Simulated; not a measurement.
WF6 on the (111) surface of CdTe, space group F-43m (No. 216) (top face towards +c; held atoms: 1, 2, 3, 4, 5, 6, 7, 8), one molecule per 73.6 Å². Starting structure (random tilt, lowest atom F over a bridge Cd-Te site; the molecule's atoms stand last):

```yaml
crystal:
  lattice:
    - [9.21587, 0.00000, 0.00000]
    - [-4.60793, 7.98118, 0.00000]
    - [0.00000, 0.00000, 26.27845]
  atoms:
    - { symbol: Te, position: [0.50000, 0.00000, 0.30443] }
    - { symbol: Te, position: [0.50000, 0.50000, 0.30443] }
    - { symbol: Te, position: [0.00000, 0.00000, 0.30443] }
    - { symbol: Te, position: [0.00000, 0.50000, 0.30443] }
    - { symbol: Cd, position: [0.16667, 0.83333, 0.34023] }
    - { symbol: Cd, position: [0.16667, 0.33333, 0.34023] }
    - { symbol: Cd, position: [0.66667, 0.83333, 0.34023] }
    - { symbol: Cd, position: [0.66667, 0.33333, 0.34023] }
    - { symbol: Te, position: [0.66667, 0.83333, 0.45572] }
    - { symbol: Te, position: [0.66667, 0.33333, 0.45572] }
    - { symbol: Te, position: [0.16667, 0.83333, 0.45572] }
    - { symbol: Te, position: [0.16667, 0.33333, 0.45572] }
    - { symbol: Cd, position: [0.33333, 0.66667, 0.47489] }
    - { symbol: Cd, position: [0.33333, 0.16667, 0.47489] }
    - { symbol: Cd, position: [0.83333, 0.66667, 0.47489] }
    - { symbol: Cd, position: [0.83333, 0.16667, 0.47489] }
    - { symbol: W, position: [0.24124, 0.19454, 0.62435] }
    - { symbol: F, position: [0.23248, 0.13908, 0.69239] }
    - { symbol: F, position: [0.25000, 0.25000, 0.55632] }
    - { symbol: F, position: [0.12166, 0.96949, 0.60767] }
    - { symbol: F, position: [0.36083, 0.41958, 0.64104] }
    - { symbol: F, position: [0.43961, 0.19184, 0.61730] }
    - { symbol: F, position: [0.04287, 0.19723, 0.63141] }
```

Level of theory: DFT PBE+D3(BJ), scalar-relativistic, plane waves, PAW. Cutoff 420 eV; k points 2×2×1 on the computed 23-atom cell (Γ-centred); Gaussian smearing, width 0.05 eV; no spin polarisation. The cell repeats along c with a dipole correction in the vacuum.

E_ads is per molecule, from the clean relaxed slab and the free relaxed molecule; negative means bound; no zero-point or thermal terms, forces under 0.04 eV/Å, and the free molecule is spin-polarised where open-shell. Heights count from the highest slab atom.

**Question.** How strongly does it adsorb?

**Answer.** -1.02 eV.

**Question.** Does the molecule survive, and how close does it come to the surface?

**Answer.** It stays whole. Its lowest atom lies 2.34 Å over the highest slab atom; shortest contacts F–Cd 2.58 Å.

**Question.** How do the dipole along +c and the top face's work function change?

**Answer.** The dipole changes by -0.681 e·Å a cell, the work function by +1.73 eV.

Each end is the local minimum that its start leads to. This ideal cut of an insulator has dangling bonds and is metallic here; real surfaces reconstruct or are passivated, and bind more weakly.

Spin polarisation was left out, and a magnetic state may lie lower.

Wall-clock times, where recorded: PBE+D3(BJ) cell relaxation (2 atoms), 6.5 s; PBE+D3(BJ) single point (3 runs, 7 to 23 atoms), 5.7 to 66 s each; PBE+D3(BJ) relaxation (4 runs, 7 to 23 atoms), 14 s to 34 min each. They ran on 4 threads of Arm Neoverse V1 or Arm Neoverse V2. Launch command of the longest: `dft run input.yaml --threads 4 --pin off --max-ram 10240MiB --backend cpu --events-out ev --progress --plain --runs-dir out`. The times give a sense of scale, and aren't a controlled comparison. The hosts were shared, so the times are rough. The program was a development build.
